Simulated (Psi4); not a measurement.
**CHF3 (SMILES FC(F)F): TPSS/def2-SVPD**

Aim: the energy change on altering one bond length of CHF3 at TPSS/def2-SVPD, from 2 runs. 

Program for the calculation: Psi4 1.11.

3 further runs of the same task are left out: 3 set aside as unsound or not needed.

**The experiment to reproduce.**

NIST CCCBDB quotes, for the gas: dipole moment 1.65 D.

The results are compared with them further down.

## (1) The system as given

The species is CHF3 (5 atoms), meant as a singlet with charge 0. SMILES: `FC(F)F`. Geometry: relaxed at PBE0-D4/def2-TZVP.

Bond lengths: F1–C2 1.331 Å, C2–F3 1.331 Å, C2–F4 1.331 Å, C2–H5 1.093 Å. Angles: F1–C2–F3 108.5°, F1–C2–F4 108.5°, F3–C2–F4 108.5°, F1–C2–H5 110.4°, F3–C2–H5 110.4°, F4–C2–H5 110.4°.

## (2) A single-point energy at TPSS/def2-SVPD

Contents of job.in:

```
memory 2200 MB

molecule {
  0 1
  F
  C 1 R2
  F 2 R3 1 A3
  F 2 R4 1 A4 3 D4
  H 2 R5 1 A5 3 D5

  R2 = 1.331379
  R3 = 1.331384
  A3 = 108.51936
  R4 = 1.331392
  A4 = 108.51995
  D4 = 117.74182
  R5 = 1.092561
  A5 = 110.40751
  D5 = -121.13036
  symmetry c1
}

set {
  basis                def2-SVPD
  puream               true
  e_convergence        1e-09
  d_convergence        1e-08
  scf_type             pk
  dft_radial_points    99
  dft_spherical_points 590
}

energy_value, wavefunction = energy('tpss', return_wfn=True)
oeprop(wavefunction, 'LOWDIN_CHARGES', 'MULLIKEN_CHARGES', 'QUADRUPOLE')
```

Launch:

```console
psi4 -n 1 job.in job.out
```

job.out:

```text
[...]
  Running in c1 symmetry.
[...]
  Nuclear repulsion =  133.952939064774910
[...]
  Multiplicity = 1
[...]
  Nalpha       = 17
  Nbeta        = 17
[...]
    Number of basis functions: 97
[...]
   @RKS iter   1:  -337.96448987561956   -5.87627e-02   4.73463e-03 ADIIS/DIIS
[...]
   @RKS iter  10:  -338.03065789456519   -7.67386e-12   2.04134e-09 DIIS
[...]
    Orbital Energies [Eh]
    ---------------------
    Doubly Occupied:
       1A    -24.470502     2A    -24.470485     3A    -24.470484
       4A    -10.256946     5A     -1.238569     6A     -1.148887
       7A     -1.148884     8A     -0.664170     9A     -0.566554
      10A     -0.552229    11A     -0.552228    12A     -0.427304
      13A     -0.427303    14A     -0.391641    15A     -0.391640
      16A     -0.368748    17A     -0.359501
[...]
  @RKS Final Energy:  -338.03065789456519
   => Energetics <=
    Nuclear Repulsion Energy =            133.9529390647749096
    One-Electron Energy =                -734.7502597399153501
    Two-Electron Energy =                 299.9283992334866866
    DFT Exchange-Correlation Energy =     -37.1617364529114553
    Empirical Dispersion Energy =           0.0000000000000000
    VV10 Nonlocal Energy =                  0.0000000000000000
    Total Energy =                       -338.0306578945651950
[...]
 Multipole Moments:
 ------------------------------------------------------------------------------------
     Multipole            Electronic (a.u.)      Nuclear  (a.u.)        Total (a.u.)
 ------------------------------------------------------------------------------------
 L = 1.  Multiply by 2.5417464519 to convert [e a0] to [Debye]
 Dipole X            :          0.8385454           -1.3257348           -0.4871893
 Dipole Y            :         -0.5064550            0.8006768            0.2942219
 Dipole Z            :         -0.3644727            0.5761993            0.2117266
 Magnitude           :                                                    0.6072463
 L = 2.  Multiply by 1.3450342976 to convert [e a0^2] to [Debye ang]
 Quadrupole XX       :        -49.0771903           34.0691098          -15.0080804
 Quadrupole XY       :        -25.7691235           24.7594879           -1.0096356
[...]
  Mulliken Charges: (a.u.)
   Center  Symbol    Alpha    Beta     Spin     Total
       1     F     4.68325  4.68325  0.00000 -0.36650
       2     C     2.31412  2.31412  0.00000  1.37176
       3     F     4.68325  4.68325  0.00000 -0.36650
       4     F     4.68326  4.68326  0.00000 -0.36652
       5     H     0.63612  0.63612  0.00000 -0.27224
   Total alpha = 17.00000, Total beta = 17.00000, Total charge = -0.00000
  Lowdin Charges: (a.u.)
   Center  Symbol    Alpha    Beta     Spin     Total
       1     F     4.54082  4.54082  0.00000 -0.08164
[...]
```

It took 34 s on 1 thread of Intel Xeon Platinum 8375C at 2.90GHz (Ice Lake), shared host; peak memory 1 GiB.

## (3) The distorted shape: energy and gradient at TPSS/def2-SVPD

Contents of chf3.py:

```python
import psi4

psi4.set_memory('2200 MB')
psi4.set_num_threads(1)
psi4.core.set_output_file('chf3.out', False)

molecule = psi4.geometry("""
0 1
F     -1.094483    -1.560688     0.930334
C     -0.406333    -1.174628    -0.142036
F      0.621517    -2.004758    -0.306326
F     -1.198403    -1.266078    -1.208276
H      0.374370     1.082210     0.130870
units angstrom
symmetry c1
""")

psi4.set_options({
    'reference': 'rks',
    'puream': True,
    'e_convergence': 1e-09,
    'd_convergence': 1e-08,
    'scf_type': 'pk',
    'dft_radial_points': 99,
    'dft_spherical_points': 590,
})

E, wfn = psi4.gradient("tpss/def2-SVPD", molecule=molecule, return_wfn=True)
psi4.oeprop(wfn, "MAYER_INDICES", "WIBERG_LOWDIN_INDICES", "DIPOLE")
print('gradient / Eh bohr^-1')
print(E.np.round(6))
print(f'energy = {wfn.energy():.10f} Eh')
```

Launch:

```console
python chf3.py
```

chf3.out:

```text
[...]
  Running in c1 symmetry.
[...]
  Nuclear repulsion =  129.774981684903338
[...]
  Multiplicity = 1
[...]
  Nalpha       = 17
  Nbeta        = 17
[...]
    Number of basis functions: 97
[...]
   @RKS iter   1:  -337.77580799058512   -8.86724e-02   4.97688e-03 ADIIS/DIIS
[...]
   @RKS iter  12:  -337.86262389125812   -2.18051e-10   2.29871e-09 DIIS
[...]
    Orbital Energies [Eh]
    ---------------------
    Doubly Occupied:
       1A    -24.501597     2A    -24.501577     3A    -24.501576
       4A    -10.295260     5A     -1.260637     6A     -1.172739
       7A     -1.172737     8A     -0.662929     9A     -0.574232
      10A     -0.574232    11A     -0.526973    12A     -0.450020
      13A     -0.450019    14A     -0.414267    15A     -0.414267
      16A     -0.392131    17A     -0.269985
[...]
  @RKS Final Energy:  -337.86262389125812
   => Energetics <=
    Nuclear Repulsion Energy =            129.7749816849033380
    One-Electron Energy =                -725.7612773634572250
    Two-Electron Energy =                 295.0465128698822923
    DFT Exchange-Correlation Energy =     -36.9228410825864799
    Empirical Dispersion Energy =           0.0000000000000000
    VV10 Nonlocal Energy =                  0.0000000000000000
    Total Energy =                       -337.8626238912581243
[...]
  -Total Gradient:
     Atom            X                  Y                   Z
    ------   -----------------  -----------------  -----------------
       1       -0.002969044141    -0.012088658282    -0.003862270474
       2       -0.002881948612    -0.008335512768    -0.001002907127
       3       -0.006650814566    -0.011129885482    -0.001196403949
       4       -0.002770632907    -0.012701372298     0.000742139078
       5        0.015296028011     0.044218333426     0.005346674699
[...]
 Multipole Moments:
 ------------------------------------------------------------------------------------
     Multipole            Electronic (a.u.)      Nuclear  (a.u.)        Total (a.u.)
 ------------------------------------------------------------------------------------
 L = 1.  Multiply by 2.5417464519 to convert [e a0] to [Debye]
 Dipole X            :         -0.9318214            0.9475479            0.0157266
 Dipole Y            :         -2.6936732            2.7391234            0.0454501
 Dipole Z            :         -0.3257295            0.3312409            0.0055114
 Magnitude           :                                                    0.0484088
[...]
```

Standard output:

```text
gradient / Eh bohr^-1
[[-0.002969 -0.012089 -0.003862]
 [-0.002882 -0.008336 -0.001003]
 [-0.006651 -0.01113  -0.001196]
 [-0.002771 -0.012701  0.000742]
 [ 0.015296  0.044218  0.005347]]
energy = -337.8626238913 Eh
```

Wall time 45 s (1 thread of Intel Xeon Platinum 8375C at 2.90GHz (Ice Lake), shared host); peak memory 0.99 GiB.

## (4) Outcome

Level: TPSS/def2-SVPD.

```
                                                         quantity          value
                                        first shape: total energy  -338.03066 Eh
                                       first shape: dipole moment         1.54 D
                                         first shape: HOMO energy       -9.78 eV
                                         first shape: LUMO energy        0.31 eV
                                       first shape: HOMO–LUMO gap       10.09 eV
                                    distorted shape: total energy  -337.86262 Eh
                                   distorted shape: dipole moment         0.12 D
                                     distorted shape: HOMO energy       -7.35 eV
                                     distorted shape: LUMO energy       -4.97 eV
                                   distorted shape: HOMO–LUMO gap        2.38 eV
                        distorted shape: largest force on an atom     2.422 eV/Å
energy change with the C2–H5 bond stretched from 1.093 to 2.404 Å       4.572 eV
```

In words: One bond (distorted shape) is far stretched, which a spin-restricted single reference describes badly; a broken-symmetry solution may lie lower. With the C2–H5 bond stretched from 1.093 to 2.404 Å the energy rises by 4.57 eV (105 kcal/mol). The first shape isn't relaxed at this level, so the change isn't measured from a minimum. A restricted reference can't describe the breaking bond well at this length. Experiment gives 1.65 D for the dipole moment (NIST CCCBDB), so the computed value is 0.11 D (6 %) too low.
